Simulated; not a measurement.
# Structure relaxation of Li4HN

Theory: DFT PBE, scalar-relativistic, plane waves, PAW. Cutoff 420 eV, Γ-centred k mesh, Gaussian smearing, no spin polarisation in the final step.

A relaxed cell is given with its space group left out.

```
Li H N
1.0
    -2.42388    2.42388    4.94204
     2.42388   -2.42388    4.94204
     2.42388    2.42388   -4.94204
Li H N
8 2 2
Direct
  0.20320 0.09858 0.48377
  0.84858 0.86481 0.39538
  0.61481 0.71944 0.51623
  0.46944 0.45320 0.60462
  0.54680 0.15142 0.01623
  0.90142 0.38519 0.10462
  0.13519 0.53056 0.98377
  0.28056 0.79680 0.89538
  0.75000 0.25000 0.50000
  0.00000 0.00000 0.00000
  0.25000 0.75000 0.50000
  0.50000 0.50000 0.00000
```

The zero of energy is the elements' standard structures at the same level (H₂, N₂ as molecules); no fitted shifts are applied.

Problem. What space group does it have?

Solution. I4_1/a (No. 88). Conventional cell: a = 4.848 Å, c = 9.884 Å. Li is coordinated by 1 H at 1.92 Å, 2 N at 2.02–2.08 Å and 1 Li at 2.19 Å (next Li at 2.52 Å); H has 4 Li at 1.92 Å; N is coordinated by 8 Li at 2.02–2.08 Å.

Problem. How far does it lie from the elements in energy?

Solution. -0.393 eV/atom.

Problem. Is it a metal?

Solution. No, the gap on the 8×8×8 mesh is 2.00 eV.

The final run used a 8×8×8 mesh on its 12-atom cell and 0.02 eV smearing.

Cost: 2 runs of about 1.4 core-minutes in all, on Arm Neoverse V2 (shared hosts).